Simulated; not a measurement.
# La2Co2Se2O3 (I4/mmm): magnetic orders compared, part 3 of 3

Aim: compare the state of La2Co2Se2O3 (I4/mmm) with parallel moments with one other state at the same geometry.

DFT PBE+U (U_eff = 3.3 eV on Co 3d), scalar-relativistic, plane waves, PAW.

### 5 Seeking zero pressure in the chosen order

Contents of input.yaml:

```yaml
crystal:
  lattice:
    - [-2.0516286306, 2.0516286306, 9.3735795754]
    - [2.0516286306, -2.0516286306, 9.3735795754]
    - [2.0516286306, 2.0516286306, -9.3735795754]
  atoms:
    - { symbol: La, position: [0.6848383282, 0.6848383282, 0.0] }
    - { symbol: La, position: [0.3151616718, 0.3151616718, 0.0] }
    - { symbol: Co, position: [0.0, 0.5, 0.5], spin: 2.66 }
    - { symbol: Co, position: [0.5, 0.0, 0.5], spin: -2.66 }
    - { symbol: Se, position: [0.0955323822, 0.0955323822, 0.0] }
    - { symbol: Se, position: [0.9044676178, 0.9044676178, 0.0] }
    - { symbol: O, position: [0.25, 0.75, 0.5] }
    - { symbol: O, position: [0.75, 0.25, 0.5] }
    - { symbol: O, position: [0.5, 0.5, 0.0] }
basis:
  ecutwfc: 420
  ecutrho_ratio: 4
kpoints:
  mp_grid: { grid: [6, 6, 6] }
hamiltonian:
  xc: pbe
  hubbard: { sites: [{ species: Co, l: d, u_eff: 3.3 }] }
scf:
  occupations: { method: gaussian, width: 0.05 }
  lower_state_search: "off"
output:
  forces: true
  stress: true
  eigenvalues: true
  populations: true
magnetization:
  spin_polarized: true
relax:
  f_tol: 0.01
  max_steps: 30
  cell: { stress_tol: 0.05 }
checkpoint:
  read: start.run
  write: ck
  compress: false
  write_wavefunctions: false
  write_every: 100000
```

It reads its starting density from start.run, saved by an earlier run on this cell.

Command:

```
$ dft run input.yaml --threads 4 --pin off --max-ram 10240MiB --backend cpu --events-out ev --progress --plain --runs-dir out
```

What it wrote:

```text
Warning: checkpoint.read: spin seed differs: saved fbc2930da8d9…, current 58df4f304fbc…; the loaded state replaces the seed-built initial guess (but the starting_ns of a DFT+U solve that opens without the state's occupation matrices), so the run may converge into the producing seed's basin, or, where the symmetry group that follows from this deck's starting moments and starting_ns does not hold the saved magnetisation, lose that magnetisation at its first build. Where atoms have moved since the state was saved, this difference can also decide whether moments are moved with them. A self-consistent run of this deck without the state starts from its starting moments and, under a DFT+U term, its starting_ns
Warning: RAYON_NUM_THREADS=4 ignored (pool sized by the plan → 4); use --threads N
basis.fft_grid_basis auto: the FFT boxes are laid along the combinations [[1, 0, 1], [0, 1, 1], [0, 0, 1]] of the cell's own vectors, 4.103, 4.103 and 9.812 Å long. The dense box has 30×30×72 points. Along the cell's own vectors, as sized, it would have 72×72×72, 5.76 times as many. Of the 8 symmetry operations that the crystal satisfies within crystal.symmetry.tolerance (time reversal apart; of a slab, those that keep its plane) the dense box along the cell's own vectors carries 8, and the one as laid loses 6 of those. basis.fft_grid_basis: typed keeps the cell's own vectors: state it where this run's energies or levels are differenced outside the engine with another run's, or held beside a run that keeps those vectors.
La: projections on atomic orbitals take those of the free atom [Kr 4d10] 4f0 5s2 5p6 5d1 6s2, of charge +0.00 (hamiltonian.pseudopotentials.projection_atoms); the dataset's partial waves leave at most 1.9e-5 of an orbital's norm unspanned inside its sphere
Co: projections on atomic orbitals take those of the free atom [Ne] 3s2 3p6 3d7 4s2, of charge +0.00 (hamiltonian.pseudopotentials.projection_atoms); the dataset's partial waves leave at most 1.4e-6 of an orbital's norm unspanned inside its sphere
Se: projections on atomic orbitals take those of the free atom [Ar] 3d10 4s2 4p4, of charge +0.00 (hamiltonian.pseudopotentials.projection_atoms); the dataset's partial waves leave at most 2.3e-6 of an orbital's norm unspanned inside its sphere
O: projections on atomic orbitals take those of the free atom [He] 2s2 2p4, of charge +0.00 (hamiltonian.pseudopotentials.projection_atoms); the dataset's partial waves leave at most 1.9e-8 of an orbital's norm unspanned inside its sphere
Engine: dft, x86_64-unknown-linux-gnu
Pseudopotentials: kind: paw
Pseudopotential: La, paw, valence charge 11, recommended cutoff 420 eV (normal), La.paw
Pseudopotential: Co, paw, valence charge 17, recommended cutoff 420 eV (normal), Co.paw
Pseudopotential: Se, paw, valence charge 16, recommended cutoff 420 eV (normal), Se.paw
Pseudopotential: O, paw, valence charge 6, recommended cutoff 420 eV (normal), O.paw
Functional definition: PBE
  parameter kappa = 0.804
  parameter beta = 0.06672455060314922
  exchange = pbe_x(kappa = kappa, mu = beta*pi^2/3)
  correlation = pbe_c(beta = beta)
Crystal: 9 atoms, lattice volume = 157.820 Å³
Basis set: ecut = 420 eV, 3091 PW (Γ), FFT grids on a1+a3, a2+a3, a3, exchange–correlation on 60×60×144 points (8 copies of the dense FFT grid, shifted against one another)
Bands: 67, of which v1, the nominal top of the filled ones, is band 53 counted from 1 (52 counted from 0)
Symmetry: 8 space group operations
Space group: Immm (ITA 71), of the structure as read, at distance tolerance 5.4e-5 Å
Magnetic group: BNS 139.535 (UNI 1195), of the structure as read, at distance tolerance 5.4e-5 Å
k-points: 46 of 216
Non-local potential: La, projectors of the file, l = 0: 3, l = 1: 2, l = 2: 2, l = 3: 3
Non-local potential: Co, projectors of the file, l = 0: 3, l = 1: 2, l = 2: 3, l = 3: 1
Non-local potential: Se, projectors of the file, l = 0: 2, l = 1: 2, l = 2: 3, l = 3: 1
Non-local potential: O, projectors of the file, l = 0: 2, l = 1: 2, l = 2: 1
PAW form: soft (Blöchl's): semilocal exchange-correlation on the pseudo side does not see the compensation charge
PAW one-centre angular grid: La, 590 points (default); XC on 64 Gauss nodes
PAW one-centre angular grid: Co, 590 points (default); XC on 64 Gauss nodes
PAW one-centre angular grid: Se, 590 points (default); XC on 64 Gauss nodes
PAW one-centre angular grid: O, 110 points (default); XC on 64 Gauss nodes
Initial density: read from a saved state, or passed on in memory by an earlier SCF of this step, an earlier step, the calling program or the single point that the run made first
Starting moments: Σ|m| = 5.32 μB on 2 of 9 sites; this step starts from the density that it was given
Initial wavefunctions: pseudopotential atomic-orbital guess
Functional: x = pbe(κ = 0.804, μ = 0.2195149727645171), c = pbe(β = 0.06672455060314922)
iter 1 solved again at ethr=9.16e-8 eV; its pass at ethr=3.10e-3 eV (dr2=9.71e-5 eV) is discarded
SCF iter   1: F=—  HF=-35400.242548 eV  |F-HF|=—  |Δ(HF+E_count)|=         —  Δρ=4.18e-6 (↑4.18e-6 ↓4.16e-6)  dr2=6.64e-8  dr2_m=3.93e-9  M=0.000 μB ∫|m|=5.495 μB  β_m=0.30  ethr=9.16e-8  ⟨swp⟩=4.0  Hψ=41419  notcnv=0
preconditioner: auto → Resta (q_TF=auto, 2.553 Å⁻¹)  ε∞=6.5  [insulator: Δε(μ)=1.424 eV  Ē_g=10.249 eV  σ=0.050 eV  W_gap=1.00  n_scr=50 (ndim 8)  ℏωp=24.0 eV  f_vac=0.000  D(μ)=0.00/eV (n_scr^D=0)  ε∞_Penn≈6.5]
spin=Collinear: Resta preconditioning applied to the charge; magnetization (m = ρ↑ − ρ↓) channel mixes plain (no charge-response kernel on spin).
SCF iter   2: F=-35400.242549 eV  HF=-35400.242549 eV  |F-HF|=6.43e-9  |Δ(HF+E_count)|=   3.71e-7  Δρ=2.29e-6 (↑2.29e-6 ↓2.28e-6)  dr2=1.89e-8  dr2_m=2.37e-9  M=0.000 μB ∫|m|=5.495 μB  ethr=6.26e-11  ⟨swp⟩=9.3  Hψ=27022  notcnv=0
SCF 1 converged in 2 iterations: F = -35400.242549 eV  dr2 = 1.89e-8
relax step   1: F+E_penalty+E_count = -35400.24254875 eV  Δ(F+E_penalty+E_count) = +0.000e0 eV  max|allowed force component| = 1.036e-1 eV/Å  Δτ_max = 0.0000 Å  P = -0.289 GPa  Ω = 157.820 Å³  (2 SCF iters, dr2 threshold 1.00e-7 eV, accepted)
[... from here on, the SCF cycles and remarks between the steps are left out ...]
relax step   2: F+E_penalty+E_count = -35400.24673104 eV  Δ(F+E_penalty+E_count) = -4.182e-3 eV  max|allowed force component| = 1.568e-1 eV/Å  Δτ_max = 0.0214 Å  P = +0.160 GPa  Ω = 156.116 Å³  energy of the carried Pulay correction = +2.759e-3 eV  (7 SCF iters, dr2 threshold 8.59e-7 eV, accepted)
relax step   3: F+E_penalty+E_count = -35400.24683761 eV  Δ(F+E_penalty+E_count) = -1.066e-4 eV  max|allowed force component| = 5.614e-2 eV/Å  Δτ_max = 0.0124 Å  P = -0.050 GPa  Ω = 157.105 Å³  energy of the carried Pulay correction = +1.154e-3 eV  (6 SCF iters, dr2 threshold 9.00e-7 eV, accepted)
relax step   4: F+E_penalty+E_count = -35400.24759212 eV  Δ(F+E_penalty+E_count) = -7.545e-4 eV  max|allowed force component| = 1.213e-2 eV/Å  Δτ_max = 0.0087 Å  P = -0.019 GPa  Ω = 156.955 Å³  energy of the carried Pulay correction = +1.396e-3 eV  (6 SCF iters, dr2 threshold 1.97e-7 eV, accepted)
relax step   5: F+E_penalty+E_count = -35400.24776675 eV  Δ(F+E_penalty+E_count) = -1.746e-4 eV  max|allowed force component| = 4.306e-3 eV/Å  Δτ_max = 0.0004 Å  P = -0.035 GPa  Ω = 156.903 Å³  energy of the carried Pulay correction = +1.481e-3 eV  (7 SCF iters, dr2 threshold 2.87e-8 eV, accepted)
relax step   6: F+E_penalty+E_count = -35400.24639168 eV  Δ(F+E_penalty+E_count) = +1.375e-3 eV  max|allowed force component| = 4.308e-3 eV/Å  Δτ_max = 0.0000 Å  P = -0.050 GPa  Ω = 156.903 Å³  stress off target by 5.10e-2 GPa  SCF on the basis re-selected at this cell (its energy is not comparable with the rows above)  (6 SCF iters)
relax step   7: F+E_penalty+E_count = -35400.24655112 eV  Δ(F+E_penalty+E_count) = -1.594e-4 eV  max|allowed force component| = 2.505e-4 eV/Å  Δτ_max = 0.0002 Å  P = -0.001 GPa  Ω = 156.813 Å³  energy of the carried Pulay correction = +1.459e-4 eV  (6 SCF iters, dr2 threshold 6.49e-9 eV, accepted)
relax step   8: F+E_penalty+E_count = -35400.24638975 eV  Δ(F+E_penalty+E_count) = +1.614e-4 eV  max|allowed force component| = 2.280e-4 eV/Å  Δτ_max = 0.0000 Å  P = -0.002 GPa  Ω = 156.813 Å³  stress off target by 2.71e-3 GPa  SCF on the basis re-selected at this cell (its energy is not comparable with the rows above)  (5 SCF iters)
basis re-selected at this cell: Δ(F+E_penalty+E_count) = +1.614e-4 eV, ΔP = -0.001 GPa vs the last step (what re-selecting the basis moved, of the pressure what is left beyond the Pulay correction that the steps carried, after the strain that the cell walked since its last selection, with what the two solves' SCF thresholds leave and, on support functions, any second-order correction that the steps lacked; it is no measure of the basis error at this ecutwfc). This SCF's stress stands 2.71e-3 GPa from its target on what of the cell is left free (relax.cell.stress_tol is 5.00e-2 GPa) and its largest allowed force component is 2.28e-4 eV/Å (relax.f_tol is 1.00e-2 eV/Å): within both
SCF converged after 5 iterations
Magnetization: 0.0000 μB (53.0000 up, 53.0000 down)
Absolute magnetization: 5.4917 μB (∫|ρ↑−ρ↓|, with the PAW one-centre terms)
Spin contamination: 2.9586 ħ² per cell (⟨S²⟩ above its minimum at these occupations)
Per-site moments (μB) at R_I (Å): [(9.94851893346676e-10, 0.9854632075177809), (9.948519977197699e-10, 0.985463207517781), (2.418807069418406, 0.8471320280941769), (-2.418807053444921, 0.8471320284912084), (-9.06425556415648e-9, 1.1169708585872271), (-9.064255101414176e-9, 1.1169708585872271), (-2.134284927727138e-9, 0.9854632075177809), (-2.1342851421398173e-9, 0.985463207517781), (-6.329149046504664e-10, 0.8471320280941769)]
Free energy (F): -35400.246390 eV
Harris-Foulkes:  -35400.246390 eV  (|F-HF|=1.46e-11)
Internal energy: -35400.246390 eV  (E = F + TS)
E sigma→0 (E₀):  -35400.246390 eV
Fermi energy:    11.494829 eV
--- Per-component energies (eV) ---
  E_band       = -1452.801911
  E_kinetic    = 2034.266968
  E_local      = -16480.243837  (includes V_loc(G=0)·N_el)
  E_nonlocal   = 73.547877
  E_hartree    = 7450.438415
  E_xc         = -1021.792158
  E_vxc        = -1177.895994  (∫ρ·V_xc dr)
  E_hubbard    = 1.410842  (on-site DFT+U / exact-exchange correction)
  E_vhub       = -21.528271  (the Hubbard potential's part of the band-sum identity)
  E_paw        = -18167.482091  (= ΣΔE_a)
  E_vpaw       = -781.831326  (= ΣTr[D̂ρ^β])
  E_aug_tail   = 0.006325  (compensation charges beyond the density's cutoff)
  E_ewald      = -9290.398731
  E_smearing   = -0.000000  (= −TS)
  E_closure    = -0.000000  (closes the sum)
  Σ components = -35400.246390   (vs F -35400.246390, Δ=0.00e0)
--- Forces (eV/Å), atoms counted from 1 ---
  atom   1  La     0.00000000    -0.00000000     0.00022797
  atom   2  La    -0.00000000     0.00000000    -0.00022797
  atom   3  Co    -0.00000000    -0.00000000     0.00000000
  atom   4  Co     0.00000000     0.00000000     0.00000000
  atom   5  Se     0.00000000    -0.00000000    -0.00007009
  atom   6  Se    -0.00000000     0.00000000     0.00007009
  atom   7  O      0.00000000     0.00000000     0.00000001
  atom   8  O     -0.00000000    -0.00000000    -0.00000001
  atom   9  O     -0.00000000     0.00000000     0.00000000
  max |Σ_I F_I| component: 2.17e-19 eV/Å
--- Stress (GPa, compression-positive) ---
       -0.001460      -0.000000       0.000000
       -0.000000      -0.001460      -0.000000
        0.000000      -0.000000      -0.002708
  P = ⅓ Tr σ = -0.0019 GPa (-0.019 kbar)
--- Band table (eV; the first three rows and the last of 92) ---
  k-point 0 ↑: bands = ["-85.8514", "-82.7808", "-49.4546", "-49.3634", "-48.5397", "-46.2650", "-46.1430", "-45.9427", "-35.7106", "-35.7105", "-35.7091", "-35.7086", "-35.7077", "-35.7076", "-35.7076", "-35.7074", "-35.7050", "-35.7044", "-20.5018", "-20.3057", "-7.4530", "-6.9939", "-6.1611", "-4.3483", "-4.3465", "-4.0664", "-3.8971", "-3.8951", "-2.8639", "-1.3744", "-1.0100", "5.6796", "5.7070", "5.7082", "6.6910", "6.7127", "6.7713", "6.7836", "6.8965", "7.2847", "7.4877", "7.5016", "8.0568", "8.0735", "8.5815", "8.6140", "8.6160", "8.9984", "9.2887", "10.0406", "10.0496", "10.3212", "10.4560", "12.5466", "12.9019", "13.0552", "13.2776", "13.6739", "14.0009", "14.2114", "14.4659", "14.4671", "14.4810", "14.4829", "14.4850", "14.5038", "14.5384"]
[... 3 lines left out ...]
Occupation matrices written to <dir>
--- Relaxed structure (6 steps of the walk, 6 accepted, 2 SCFs on fresh bases) ---
  F+E_penalty+E_count = -35400.24638975 eV   max|allowed force component| = 2.280e-4 eV/Å   (the final SCF, on the basis selected at the relaxed cell)
  cell:  # Å, volume = 156.8129 Å³
    - [-2.0536534024029294, 2.0536534014404286, 9.295389108351813]
    - [2.0536534024029294, -2.0536534014404286, 9.295389108351813]
    - [2.0536534024029294, 2.0536534014404286, -9.295389108351813]
  atoms:
    - { symbol: La, position: [0.6843443969882139, 0.6843443969882139, 5.133038198472386e-33] }
    - { symbol: La, position: [0.3156556030117861, 0.3156556030117861, 4.879943457505236e-33] }
    - { symbol: Co, position: [-3.084419682463202e-20, 0.49999999999999994, 0.49999999999999994] }
    - { symbol: Co, position: [0.5, -3.084419682463424e-20, 0.5] }
    - { symbol: Se, position: [0.09493204078859768, 0.09493204078859768, -6.267714356766911e-33] }
    - { symbol: Se, position: [0.9050679592114024, 0.9050679592114024, -5.96139104883046e-33] }
    - { symbol: O, position: [0.2499999998874, 0.7499999998874, 0.49999999999999994] }
    - { symbol: O, position: [0.7500000001125999, 0.2500000001126, 0.5] }
    - { symbol: O, position: [0.49999999999999994, 0.49999999999999994, -2.0347311574070386e-34] }
--- Löwdin populations: 9 sites ---
  site symbol       q [e]    m [muB]
     0     La     10.2187     0.0000
     1     La     10.2187     0.0000
     2     Co     15.9533     2.5563
     3     Co     15.9533    -2.5563
     4     Se     16.6287    -0.0000
     5     Se     16.6287    -0.0000
     6      O      6.5067    -0.0000
     7      O      6.5067    -0.0000
     8      O      7.0157    -0.0000
  spilling = 0.003486 (of n_electrons = 106.000000)
```

Run time: 2.4 min. Hardware: 4 threads of Intel Xeon Platinum 8259CL at 2.50GHz (Skylake/Cascade Lake), shared host; peak memory 1.6 GiB.

The steps of the relaxation:

| step | energy from step 1 (meV/atom) | largest force component (eV/Å) | pressure (GPa) | volume (Å³/atom) |
| --- | --- | --- | --- | --- |
| 1 | 0.0 | 0.104 | -0.29 | 17.536 |
| 2 | -0.5 | 0.157 | 0.16 | 17.346 |
| 3 | -0.5 | 0.056 | -0.05 | 17.456 |
| 4 | -0.6 | 0.012 | -0.02 | 17.439 |
| 5 | -0.6 | 0.004 | -0.04 | 17.434 |
| 6 | -0.4 | 0.004 | -0.05 | 17.434 |
| 7 | -0.4 | 0.000 | 0.00 | 17.424 |
| 8 | -0.4 | 0.000 | 0.00 | 17.424 |

Step 1 is the start. Step 6 repeats a cell on a basis chosen anew, so the energy can jump there without a move. Step 8 repeats the geometry before it on a plane-wave basis chosen anew for the final cell, which leaves the energy as it was. The run keeps the 8 symmetry operations that it found, so it can't reach a distortion that breaks them.

Result: volume 17.424 Å³/atom, pressure 0.00 GPa, mesh gap 1.40 eV, moments in the atoms' spheres Co 2.42, -2.42 μB.

### 6 Summary of results

This closing draws on all 3 parts.

| quantity | value |
| --- | --- |
| orders tried | 2 |
| lowest | antiferromagnetic, in the cell as typed |
| largest moment there | 2.42 μB |
| next above it | ferromagnetic, 4.7 meV/atom |
| volume in the chosen order | 17.42 Å³/atom at 0.00 GPa |

**Reading.** Of the orders that kept their pattern, the lowest is: antiferromagnetic, in the cell as typed. The next lies 4.7 meV/atom higher. Only these orders were tried, at zero temperature; the one found in experiment may not be among them. With a Hubbard U or exact exchange the result depends on the state in which the open shell ends, and a lower one can't be excluded.
